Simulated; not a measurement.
Two inputs for K2AlH2OF5

This input was run with an electronic-structure code:

```yaml
crystal:
  lattice:
    - [6.133, 0.0, 0.0]
    - [0.0, 7.475, 0.0]
    - [-0.7666060302, 0.0, 6.0939707248]
  atoms:
    - { symbol: K, position: [0.0801789123, 0.25, 0.5005131579] }
    - { symbol: K, position: [0.9198210877, 0.75, 0.4994868421] }
    - { symbol: K, position: [0.5027145092, 0.25, 0.0789617169] }
    - { symbol: K, position: [0.4972854908, 0.75, 0.9210382831] }
    - { symbol: Al, position: [0.0, 0.0, 0.0] }
    - { symbol: Al, position: [0.0, 0.5, 0.0] }
    - { symbol: H, position: [0.382790056, 0.6465090826, 0.3834064597] }
    - { symbol: H, position: [0.617209944, 0.1465090826, 0.6165935403] }
    - { symbol: H, position: [0.617209944, 0.3534909174, 0.6165935403] }
    - { symbol: H, position: [0.382790056, 0.8534909174, 0.3834064597] }
    - { symbol: O, position: [0.5431007837, 0.25, 0.5409713181] }
    - { symbol: O, position: [0.4568992163, 0.75, 0.4590286819] }
    - { symbol: F, position: [-0.0057364854, 0.25, -0.0047156452] }
    - { symbol: F, position: [1.0057364854, 0.75, 1.0047156452] }
    - { symbol: F, position: [0.80576562, 0.9996295199, 0.1961975361] }
    - { symbol: F, position: [0.19423438, 0.4996295199, 0.8038024639] }
    - { symbol: F, position: [0.19423438, 0.0003704801, 0.8038024639] }
    - { symbol: F, position: [0.80576562, 0.5003704801, 0.1961975361] }
    - { symbol: F, position: [0.2244292195, 1.00633247, 0.2219471684] }
    - { symbol: F, position: [0.7755707805, 0.50633247, 0.7780528316] }
    - { symbol: F, position: [0.7755707805, -0.00633247, 0.7780528316] }
    - { symbol: F, position: [0.2244292195, 0.49366753, 0.2219471684] }
kpoints:
  mp_grid: { grid: [4, 3, 4] }
scf:
  occupations: { method: fermi_dirac, width: 0.02 }
hamiltonian:
  xc: pbesol
  pseudopotentials: { kind: paw }
output:
  forces: true
  stress: true
  populations: true
  efg:
    quadrupole_moments_barn: { K: 0.0603, Al: 0.1466, H: 0.00285783, O: -0.02558 }
    contact_densities: true
  write_density: true
  write_potential: true
  elf: true
  volumetric_format: npy
```

It converged. Of its output the block on the nuclei alone is shown, without the SCF iterations, energies, forces and stress (one atom of each set):

```
--- PAW observables at the nuclei: V_zz in 10²¹ V/m², potentials from the cell's mean, atoms counted from 1 ---
  atom   1  K  V_zz =    +0.567876   η = 0.5467   by run symmetry: allowed   C_q = +0.8280 MHz
            electrostatic potential = -2063.832050 V   contact ρ = 34664.901950 e/Å³
  atom   3  K  V_zz =    +0.535353   η = 0.5012   by run symmetry: allowed   C_q = +0.7806 MHz
            electrostatic potential = -2063.829031 V   contact ρ = 34664.899560 e/Å³
  atom   5  Al V_zz =    +2.443859   η = 0.3646   by run symmetry: allowed   C_q = +8.6629 MHz
            electrostatic potential = -1224.412555 V   contact ρ = 10035.902935 e/Å³
  atom   7  H  V_zz =    +3.546038   η = 0.1089   by run symmetry: allowed   C_q = +0.2450 MHz
            electrostatic potential = -36.276482 V   contact ρ = 2.845244 e/Å³
  atom  11  O  V_zz =   -12.818774   η = 0.8519   by run symmetry: allowed   C_q = +7.9287 MHz
            electrostatic potential = -617.928326 V   contact ρ = 2141.245180 e/Å³
  atom  13  F  V_zz =   +10.897831   η = 0.0230   by run symmetry: allowed
            electrostatic potential = -733.790719 V   contact ρ = 3107.883004 e/Å³
  atom  15  F  V_zz =    +5.869444   η = 0.0513   by run symmetry: allowed
            electrostatic potential = -734.944652 V   contact ρ = 3108.681656 e/Å³
  atom  19  F  V_zz =    +6.612744   η = 0.2038   by run symmetry: allowed
            electrostatic potential = -734.697076 V   contact ρ = 3108.718949 e/Å³
```

Task: Can these gradients be trusted, and how do they compare with a run on standard settings?

Result: As results of these settings, within the limits told below. Against the standard input the change is `hamiltonian.xc`: pbe → pbesol. A site carries the number of its first atom; V_zz in 10²¹ V/m².

```tsv
site	V_zz standard	η standard	V_zz here	η here
K1	0.63	0.55	0.57	0.55
K3	0.60	0.51	0.54	0.50
Al	2.45	0.36	2.44	0.36
H	3.50	0.11	3.55	0.11
O	-13.28	0.85	-12.82	0.85
F13	10.94	0.02	10.90	0.02
F15	5.97	0.06	5.87	0.05
F19	6.68	0.19	6.61	0.20
```

The largest change of V_zz is on O, from -13.28 to -12.82. In per cent, |V_zz| changes by -11 on K, 0 on Al, +1 on H, -3 on O, -2 to 0 on F (all sites that start above 0.5).

On the reference run: The lattice is static: at room temperature water may turn and average the couplings of its hydrogen. The entry's hydrogen positions were far off; the other atoms hardly move on relaxation.

Of two timed runs behind this (inputs of 22 atoms), the shorter needed 88 s of wall time and the longer 6 min, on one thread of Arm Neoverse N1. Launch command: `dft run input.yaml --threads 1 --pin off --max-ram 3072MiB --backend cpu --events-out ev --progress --plain --runs-dir out`. The hosts were shared with other jobs. The program was a development build.
